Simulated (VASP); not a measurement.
# BiTeI (P3m1) in VASP: settings compared, part 2 of 2

VASP 6.6.1. Earlier steps stand in the parts before.

### Step 4. Band structure, PBEsol

This run uses another cell than the first one, of 37.29 Å³/atom, 1.045 times its volume.

INCAR reads:

```
SYSTEM = BiTeI
  PREC = Accurate
  ENCUT = 520
  EDIFF = 1E-6
  ISMEAR = 0
  SIGMA = 0.03
  LREAL = .False.
  LASPH = .True.
  NELM = 80
  ALGO = Normal
  ISIF = 2
  LWAVE = .False.
  LCHARG = .False.
  GGA = PS
  NBANDS = 21
  ICORELEVEL = 1
```

KPOINTS reads:

```
regular mesh
0
Gamma
  9 9 4
  0 0 0
```

POSCAR reads:

```
BiTeI                                   
1.0
    4.3357826798     -0.0000000000      0.0000000000
   -2.1678913399      3.7548979515      0.0000000000
   -0.0000000000      0.0000000000      6.8710185825
  Bi              Te              I             
     1     1     1
Direct
     1.0000000000000000    1.0000000000000000    0.9216223654192803
     0.6666666699999979    0.3333333300000021    0.6730547234096576
     0.3333333300000021    0.6666666699999979    0.2246229011710526
```

KPOINTS_OPT is that of step 3.

Potentials or basis: VASP PAW PBE potentials, release 64 (Bi_d, Te, I).

The run is started by

```sh
$ cat potpaw_PBE.64/Bi_d/POTCAR potpaw_PBE.64/Te/POTCAR potpaw_PBE.64/I/POTCAR > POTCAR
$ mpirun -np 1 vasp_std > vasp.out
```

OUTCAR:

```text
SYSTEM = BiTeI
   PREC = Accurate
   ENCUT = 520
   EDIFF = 1E-6
   ISMEAR = 0
   LREAL = .False.
   LASPH = .True.
   NELM = 80
   ISIF = 2
   GGA = PS

 ion  position               nearest neighbor table
   1  0.000  0.000  0.922-   2 3.03   2 3.03   2 3.03   3 3.26   3 3.26   3 3.26
   2  0.667  0.333  0.673-   1 3.03   1 3.03   1 3.03
   3  0.333  0.667  0.225-   1 3.26   1 3.26   1 3.26

  LATTYP: Found a hexagonal cell.
 ALAT       =     4.3357826798
 C/A-ratio  =     1.5847239334

  Lattice vectors:

 A1 = (   4.3357826798,   0.0000000000,   0.0000000000)
 A2 = (  -2.1678913399,   3.7548979515,   0.0000000000)
 A3 = (   0.0000000000,   0.0000000000,   6.8710185825)

Analysis of symmetry for initial positions (statically):
=====================================================================
 Subroutine PRICEL returns:
 Original cell was already a primitive cell.

 Routine SETGRP: Setting up the symmetry group for a
 hexagonal supercell.

 Subroutine GETGRP returns: Found  6 space group operations
 (whereof  6 operations were pure point group operations)
 out of a pool of 24 trial point group operations.

The static configuration has the point symmetry C_3v.

Analysis of symmetry for dynamics (positions and initial velocities):
=====================================================================
 Subroutine PRICEL returns:
 Original cell was already a primitive cell.

 Routine SETGRP: Setting up the symmetry group for a
 hexagonal supercell.

 Subroutine GETGRP returns: Found  6 space group operations
 (whereof  6 operations were pure point group operations)
 out of a pool of 24 trial point group operations.

The dynamic configuration has the point symmetry C_3v.

 Subroutine INISYM returns: Found  6 space group operations
 (whereof  6 operations are pure point group operations),
 and found     1 'primitive' translations

----------------------------------------------------------------------------------------

                                     Primitive cell

  volume of cell :     111.8631

  direct lattice vectors                    reciprocal lattice vectors
     4.335782680  0.000000000  0.000000000     0.230638866  0.133159411  0.000000000
    -2.167891340  3.754897951  0.000000000     0.000000000  0.266318822  0.000000000
     0.000000000  0.000000000  6.871018582     0.000000000  0.000000000  0.145538829

  length of vectors
     4.335782680  4.335782685  6.871018582     0.266318823  0.266318822  0.145538829

  position of ions in fractional coordinates (direct lattice)
     0.000000000  0.000000000  0.921622365
     0.666666670  0.333333330  0.673054723
     0.333333330  0.666666670  0.224622901

  ion indices of the primitive-cell ions
   primitive index   ion index
                 1           1
                 2           2
                 3           3

----------------------------------------------------------------------------------------

 KPOINTS: regular mesh

Automatic generation of k-mesh.
 Grid dimensions read from file:
 generate k-points for:    9    9    4

[... 43 lines left out ...]
 -0.111111  0.333333  0.250000     12.000000
 [... further k-points ...]
   k-points           NKPTS =     43   k-points in BZ     NKDIM =     43   number of bands    NBANDS=     21
   number of dos      NEDOS =    301   number of ions     NIONS =      3
   total plane-waves  NPLWV =  55296
   dimension x,y,z NGX =    32 NGY =   32 NGZ =   54
   dimension x,y,z NGXF=    64 NGYF=   64 NGZF=  108
   ions per type =               1   1   1
   NGX,Y,Z   is equivalent  to a cutoff of  12.27, 12.27, 13.07 a.u.
   NGXF,Y,Z  is equivalent  to a cutoff of  24.54, 24.54, 26.13 a.u.
 SYSTEM =  BiTeI
   PREC   = accura    normal or accurate (medium, high low for compatibility)
   ISTART =      0    job   : 0-new  1-cont  2-samecut
   ICHARG =      2    charge: 1-file 2-atom 10-const
   ISPIN  =      1    spin polarized calculation?
   LNONCOLLINEAR =      F non collinear calculations
   LSORBIT =      F    spin-orbit coupling
   LASPH  =      T    aspherical Exc in radial PAW
   ENCUT  =  520.0 eV  38.22 Ry    6.18 a.u.   8.06  8.06 12.78*2*pi/ulx,y,z
   NELM   =     80;   NELMIN=  2; NELMDL= -5     # of ELM steps
   EDIFF  = 0.1E-05   stopping-criterion for ELM
   LREAL  =      F    real-space projection
   EDIFFG = 0.1E-04   stopping-criterion for IOM
   NSW    =      0    number of steps for IOM
   IBRION =     -1    ionic relax: 0-MD 1-quasi-New 2-CG
   NFREE  =      0    steps in history (QN), initial steepest desc. (CG)
   ISIF   =      2    stress and relaxation
   ISYM   =      2    0-nonsym 1-usesym 2-fastsym
   POTIM  = 0.5000    time-step for ionic-motion
   TEBEG  =    0.0;   TEEND  =   0.0 temperature during run
   PSTRESS=    0.0 pullay stress
   NELECT =      28.0000    total number of electrons
   NUPDOWN=      -1.0000    fix difference up-down
   EMIN   =  10.00;   EMAX   =-10.00  energy-range for DOS
   EFERMI =   0.00;   METHOD = LEGACY
   ISMEAR =     0;   SIGMA  =   0.03  broadening in eV -4-tet -1-fermi 0-gaus
   EFERMI_NEDOS =   21; number of points for ismear=-14 and -15
   IALGO  =     38    algorithm
   IMIX   =      4    mixing-type and parameters
     AMIX     =   0.40;   BMIX     =  1.00
     AMIX_MAG =   1.60;   BMIX_MAG =  1.00
  volume/ion in A,a.u.               =      37.29       251.63
  Fermi-wavevector in a.u.,A,eV,Ry     =   1.031728  1.949683 14.482896  1.064463
  Thomas-Fermi vector in A             =   2.165891
   LORBIT       =      0    0 simple, 1 ext, 2 COOP (PROOUT), +10 PAW based schemes
   GGA     = PS    functional components
   LHFCALC =     F    Hartree Fock is set to
   AEXX    =    0.0000 exact exchange contribution
   IVDW    =     0    specifies the selected vdW correction
   LEPSILON=     F    determine dielectric tensor
   LRPA    =     F    only Hartree local field effects (RPA)
 non-spin polarized calculation
 Gauss-broadening in eV      SIGMA  =   0.03
  energy-cutoff  :      520.00
  volume of cell :      111.86
 maximum number of plane-waves:      3036
   NGX = 17   NGY = 17   NGZ = 25

 number of electron      27.9999997 magnetization

 Free energy of the ion-electron system (eV)
  ---------------------------------------------------
  ext. energy  EPLUGINS =         0.00000000
  ---------------------------------------------------
  free energy    TOTEN  =       -10.61265148 eV

  energy without entropy =      -10.61265148  energy(sigma->0) =      -10.61265148

 the core state eigenenergies are
   1-  1s -90631.0103  2s -16273.7230  2p -13914.0894  3s  -3921.6719  3p  -3247.9011
       3d  -2572.8242  4s   -893.4033  4p   -672.7350  4d   -420.9727  4f   -143.7509
       5s   -148.8477  5p    -86.9433
   2-  1s -31610.9958  2s  -4838.5611  2p  -4341.9594  3s   -954.7593  3p   -793.4174
       3d   -549.6689  4s   -154.2379  4p   -104.2748  4d    -31.5925
   3-  1s -32965.9559  2s  -5084.1432  2p  -4561.5612  3s  -1017.8449  3p   -848.5899
       3d   -595.3270  4s   -170.1799  4p   -117.1671  4d    -39.9365

 E-fermi :   4.5161     XC(G=0):  -8.9530

 val. band max:        4.3915409924   @ k =   0.0000   0.0000   0.5000
 cond. band min:       5.5382960375   @ k =   0.0000   0.0000   0.5000
 fundamental gap:      1.1467550452
 Fermi energy:         4.5160734914

 k-point     1 :       0.0000    0.0000    0.0000
  band No.  band energies     occupation
      1     -18.2874      2.00000
      2     -18.2874      2.00000
      3     -18.2809      2.00000
      4     -18.2748      2.00000
      5     -18.2748      2.00000
      6      -8.7460      2.00000
[... 262 lines left out ...]
      5     -18.2714      2.00000
      6      -7.5485      2.00000
[... 10 lines left out ...]
     17       8.2628      0.00000
     18      10.3700      0.00000

------------------------ aborting loop because EDIFF is reached ----------------------------------------

  FORCE on cell =-STRESS in cart. coord.  units (eV):
  Direction    XX          YY          ZZ          XY          YZ          ZX
  --------------------------------------------------------------------------------------
  -------------------------------------------------------------------------------------
  Total       -0.0028252     -0.0028252     -0.0101385      0.0000000      0.0000000      0.0000000
  in kB       -0.0404638     -0.0404638     -0.1452102      0.0000000      0.0000000      0.0000000
  external PRESSURE =      -0.0753793 kB  Pullay stress =       0.0000000 kB

 VOLUME and BASIS-vectors are now :
 -----------------------------------------------------------------------------
  energy-cutoff  :      520.00
  volume of cell :      111.86
      direct lattice vectors                 reciprocal lattice vectors
     4.335782680  0.000000000  0.000000000     0.230638866  0.133159411  0.000000000
    -2.167891340  3.754897951  0.000000000     0.000000000  0.266318822  0.000000000
     0.000000000  0.000000000  6.871018582     0.000000000  0.000000000  0.145538829

 POSITION                                       TOTAL-FORCE (eV/Angst)
 -----------------------------------------------------------------------------------
      0.00000      0.00000      6.33248        -0.000000      0.000000      0.001718
      2.16789      1.25163      4.62457         0.000000      0.000000      0.002821
     -0.00000      2.50327      1.54339        -0.000000     -0.000000     -0.004539
 -----------------------------------------------------------------------------------
    total drift:                                0.000005     -0.000003      0.000258

  FREE ENERGIE OF THE ION-ELECTRON SYSTEM (eV)
  ---------------------------------------------------
  free  energy   TOTEN  =       -10.6126514755 eV

  energy  without entropy=      -10.6126514755  energy(sigma->0) =      -10.61265148
```

Wall time 2.3 min (1 thread of Intel Xeon 6975P-C (Granite Rapids), shared host); peak memory 0.33 GiB.

What came out:

```yaml
Free_energy: -10.6127 eV
Pressure: 0.0 GPa
Largest_force: 0.005 eV/Å
Band_gap_on_the_k_mesh: 1.15 eV, direct
Band_gap_along_the_path: 1.11 eV, indirect (least direct gap 1.15 eV)
```

Forces on the atoms (eV/Å):
```
Bi   0.000  0.000  0.002
Te   0.000  0.000  0.003
I    0.000  0.000 -0.005
```

Levels at the corners of the path, in eV from the valence-band top:
```csv
point,band 10,band 11,band 12,band 13,band 14,band 15,band 16,band 17,band 18,band 19
Γ,-1.38,-1.38,-0.88,-0.88,-0.83,1.56,2.07,2.07,5.80,6.22
M,-3.39,-2.77,-2.43,-0.89,-0.53,1.54,2.50,3.92,4.02,7.91
M,-3.39,-2.77,-2.43,-0.89,-0.53,1.54,2.50,3.92,4.02,7.91
K,-3.34,-3.15,-2.32,-2.16,-1.46,3.37,3.73,3.84,5.95,6.56
K,-3.34,-3.15,-2.32,-2.16,-1.46,3.37,3.73,3.84,5.95,6.56
Γ,-1.38,-1.38,-0.88,-0.88,-0.83,1.56,2.07,2.07,5.80,6.22
Γ,-1.38,-1.38,-0.88,-0.88,-0.83,1.56,2.07,2.07,5.80,6.22
A,-1.48,-1.48,-0.66,-0.66,-0.03,1.11,1.78,1.78,5.35,6.58
A,-1.48,-1.48,-0.66,-0.66,-0.03,1.11,1.78,1.78,5.35,6.58
L,-2.64,-2.54,-1.86,-1.42,-1.13,2.15,2.47,3.20,4.74,6.40
L,-2.64,-2.54,-1.86,-1.42,-1.13,2.15,2.47,3.20,4.74,6.40
H,-3.80,-3.73,-1.07,-0.84,-0.51,1.87,2.38,2.85,6.57,6.97
H,-3.80,-3.73,-1.07,-0.84,-0.51,1.87,2.38,2.85,6.57,6.97
A,-1.48,-1.48,-0.66,-0.66,-0.03,1.11,1.78,1.78,5.35,6.58
L,-2.64,-2.54,-1.86,-1.42,-1.13,2.15,2.47,3.20,4.74,6.40
M,-3.39,-2.77,-2.43,-0.89,-0.53,1.54,2.50,3.92,4.02,7.91
K,-3.34,-3.15,-2.32,-2.16,-1.46,3.37,3.73,3.84,5.95,6.56
H,-3.80,-3.73,-1.07,-0.84,-0.51,1.87,2.38,2.85,6.57,6.97
```

Core levels (eV, on the scale of the bands):
| atom | levels |
| --- | --- |
| 1 Bi | 1s -90631.0, 2s -16273.7, 2p -13914.1, 3s -3921.7, 3p -3247.9, 3d -2572.8, 4s -893.4, 4p -672.7, 4d -421.0, 4f -143.8, 5s -148.8, 5p -86.9 |
| 2 Te | 1s -31611.0, 2s -4838.6, 2p -4342.0, 3s -954.8, 3p -793.4, 3d -549.7, 4s -154.2, 4p -104.3, 4d -31.6 |
| 3 I | 1s -32966.0, 2s -5084.1, 2p -4561.6, 3s -1017.8, 3p -848.6, 3d -595.3, 4s -170.2, 4p -117.2, 4d -39.9 |

Caveat: the PAW data sets were made with another functional, which shifts forces and pressure a little; spin-orbit coupling is left out, which as a rule narrows the gap of such compounds by several tenths of an eV; this functional lacks dispersion, which binds the layers, so the pressure and a relaxed spacing across them are unreliable.

### Step 5. Summary

```tsv
level	potentials or basis	cell	gap on the mesh (eV)	pressure (GPa)
LDA	VASP PAW LDA potentials, release 64 (Bi_d, Te, I)	P3m1, 35.68 Å³/atom	1.02	0.0
PBE	VASP PAW PBE potentials, release 64 (Bi_d, Te, I)	P3m1, 42.71 Å³/atom	1.32	0.0
PBEsol	VASP PAW PBE potentials, release 64 (Bi_d, Te, I)	P3m1, 37.29 Å³/atom	1.15	0.0
```

Alike in all rows: task band structure; no spin polarisation; k mesh 9 × 9 × 4; cutoff (eV) 520; smearing gaussian 0.03 eV.

Caveats: spin-orbit coupling is left out, which as a rule narrows the gap of such compounds by several tenths of an eV; this functional lacks dispersion, which binds the layers, so the pressure and a relaxed spacing across them are unreliable (some runs); the PAW data sets were made with another functional, which shifts forces and pressure a little (some runs).

Absolute energies hang on the potentials; compare differences alone.

### Step 6. Comparison with measurements

Step 2. Measured gap of BiTeI: 0.38 eV (optical; “Temperature dependent infrared spectroscopy of the Rashba spin-splitting semiconductor BiTeI”, 2012, arxiv:1209.1656). This calculation gives 1.00 eV (+0.62 eV). 2 values of this kind are on record (0.36 to 0.38 eV); this one was drawn at random. Spin-orbit coupling on Bi, I, Te is left out. The value is that of LDA, without temperature or zero-point motion. The cell is a database's relaxed one, not the measured one, which moves gaps too.

Step 4. Against the measured gap of BiTeI, 0.36 eV (optical; quoted in “Strongly spin-orbit coupled two-dimensional electron gas emerging near the surface of polar semiconductors”, 2012, arxiv:1212.1552), the calculated 1.11 eV is off by +0.75 eV. 2 values of this kind are on record (0.36 to 0.38 eV); this one was drawn at random. Spin-orbit coupling on Bi, I, Te is left out. The value is that of PBEsol, without temperature or zero-point motion. The cell is a database's relaxed one, not the measured one, which moves gaps too.
